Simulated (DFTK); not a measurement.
# InTe (Pm-3m) in DFTK: reference runs

Aim: a first look at InTe with PBE, on the cell as given.

Program: DFTK 0.8.2. These are calculated values, not measurements. Logs are shortened: lines on timing, memory, paths and dates and some standing lists are left out, and cuts for length are marked.

### 1 Starting point

Symmetry: Pm-3m, No. 221, cubic system. Conventional cell: a = 3.882 Å, b = 3.882 Å, c = 3.882 Å, α = 90.00°, β = 90.00°, γ = 90.00°. Around Te (site symmetry m-3m) lie 8 In at 3.36 Å. In (site symmetry m-3m) has 8 Te at 3.36 Å as nearest neighbours.

The cell comes from a database or a generator and needn't be the stable form of this composition.

### 2 Single point, PBE

The input, run.jl:

```julia
using DFTK
using PseudoPotentialData
using Unitful, UnitfulAtomic
using LinearAlgebra, Printf
include("save.jl")
disable_threading()

# lattice vectors are the columns
lattice = austrip(1u"Å") * [      3.882356            0.0            0.0;
                      0.0       3.882356            0.0;
                      0.0            0.0       3.882356]
symbols   = [:Te, :In]
positions = [[0.5, 0.5, 0.5],
             [0.0, 0.0, 0.0]]
pseudopotentials = PseudoFamily("dojo.nc.sr.pbe.v0_4_1.standard.upf")
elements = Dict(s => ElementPsp(s, pseudopotentials) for s in unique(symbols))
atoms    = [elements[s] for s in symbols]

build_model(lattice, positions; symmetries=true) =
    model_DFT(lattice, atoms, positions;
              functionals=PBE(),
              temperature=austrip(0.05u"eV"),
              smearing=Smearing.FermiDirac(),
              symmetries)
Ecut  = 40.0  # hartree
kgrid = [7, 7, 7]
tol   = 1e-6
to_GPa = ustrip(uconvert(u"GPa", 1u"hartree/bohr^3"))

model = build_model(lattice, positions)
basis = PlaneWaveBasis(model; Ecut, kgrid)
display(basis)
scfres = self_consistent_field(basis;
                               tol,
                               nbandsalg=AdaptiveBands(model; n_bands_converge=19))
display(scfres.energies)
@printf "Fermi level: %.6f eV\n" ustrip(auconvert(u"eV", something(scfres.εF, NaN)))
forces = compute_forces_cart(scfres)
println("Forces (eV/Å)")
for (s, f) in zip(symbols, forces)
    @printf "%-3s %12.6f %12.6f %12.6f\n" s ustrip.(auconvert.(u"eV/Å", f))...
end
stress = compute_stresses_cart(scfres)
println("Stress (GPa)")
display(round.(stress * to_GPa; digits=4))
println("Levels at the first k-point (eV): ", round.(ustrip.(auconvert.(u"eV", scfres.eigenvalues[1])); digits=4))
save_scf!(scfres; forces, stress)
```

Potentials or basis: dojo.nc.sr.pbe.v0_4_1.standard.upf (PBE).

Launch:

```console
> julia --threads=1 run.jl  # save.jl only writes the numbers to a file and isn't shown; printed stress counts tension as positive; times include loading and compiling
```

The log of the run:

```text
PlaneWaveBasis discretization:

    Ecut                 : 40.0 Ha
    fft_size             : (45, 45, 45), 91125 total points
    kgrid                : MonkhorstPack([7, 7, 7])
    num.   red. kpoints  : 343
    num. irred. kpoints  : 20

    Discretized Model(gga_x_pbe+gga_c_pbe, 3D):
        lattice (in Bohr)    : [7.33659   , 0         , 0         ]
                               [0         , 7.33659   , 0         ]
                               [0         , 0         , 7.33659   ]
        unit cell volume     : 394.9 Bohr³

        atoms                : InTe
        pseudopot. family    : PseudoFamily("dojo.nc.sr.pbe.v0_4_1.standard.upf")

        num. electrons       : 29
        spin polarization    : none
        temperature          : 0.0018375 Ha
        smearing             : DFTK.Smearing.FermiDirac()

        terms                : Kinetic()
                               AtomicLocal()
                               AtomicNonlocal()
                               Ewald(nothing)
                               PspCorrection()
                               Hartree()
                               Xc(gga_x_pbe, gga_c_pbe)
                               Entropy()
n     Energy            log10(ΔE)   log10(Δρ)   Diag   Δtime
---   ---------------   ---------   ---------   ----   ------
  1   -171.3095927805                   -1.24    4.8    7.42s
  2   -171.3160523182       -2.19       -1.70    1.0    3.37s
  3   -171.3165374210       -3.31       -1.97    2.5    4.18s
  4   -171.3165422372       -5.32       -2.36    1.2    3.27s
  5   -171.3165597247       -4.76       -3.12    2.1    3.95s
  6   -171.3165596565   +   -7.17       -3.17    2.8    4.13s
  7   -171.3165600000       -6.46       -4.35    1.9    3.53s
  8   -171.3165600071       -8.15       -4.41    3.8    4.81s
  9   -171.3165600080       -9.01       -5.11    1.9    3.72s
 10   -171.3165600081      -10.33       -6.39    2.0    3.26s
Energy breakdown (in Ha):
    Kinetic             98.8406835
    AtomicLocal         -119.3844189
    AtomicNonlocal      -44.3327501
    Ewald               -104.9163770
    PspCorrection       4.5569724
    Hartree             38.5739238
    Xc                  -44.6539386
    Entropy             -0.0006550

    total               -171.316560008091
Fermi level: 5.627564 eV
Forces (eV/Å)
Te      0.000000     0.000000     0.000000
In      0.000000     0.000000     0.000000
Stress (GPa)
3×3 StaticArraysCore.SMatrix{3, 3, Float64, 9} with indices SOneTo(3)×SOneTo(3):
 -0.1158   0.0      0.0
  0.0     -0.1158   0.0
  0.0      0.0     -0.1158
Levels at the first k-point (eV): [-31.0326, -31.0326, -31.0266, -31.0266, -31.0266, -8.907, -8.907, -8.8142, -8.8142, -8.8142, -6.4698, 2.2997, 4.2878, 4.2878, 4.2878, 9.7633, 9.7633, 12.7148, 12.7148, 12.7148, 17.4652, 17.4698]
```

It took 92 s on 1 thread of INTEL XEON PLATINUM 8581C at 2.10GHz (Emerald Rapids), shared host; peak memory 1.7 GiB.

What came out:

```yaml
Free_energy: -4661.7611 eV
Pressure: 0.1 GPa
Band_gap_on_the_k_mesh: none (metal or under the smearing width)
```

Levels at points of the mesh, in eV from the Fermi level:
```csv
k point,band 11,band 12,band 13,band 14,band 15,band 16,band 17,band 18
"(0.00, 0.00, 0.00)",-12.10,-3.33,-1.34,-1.34,-1.34,4.14,4.14,7.09
```
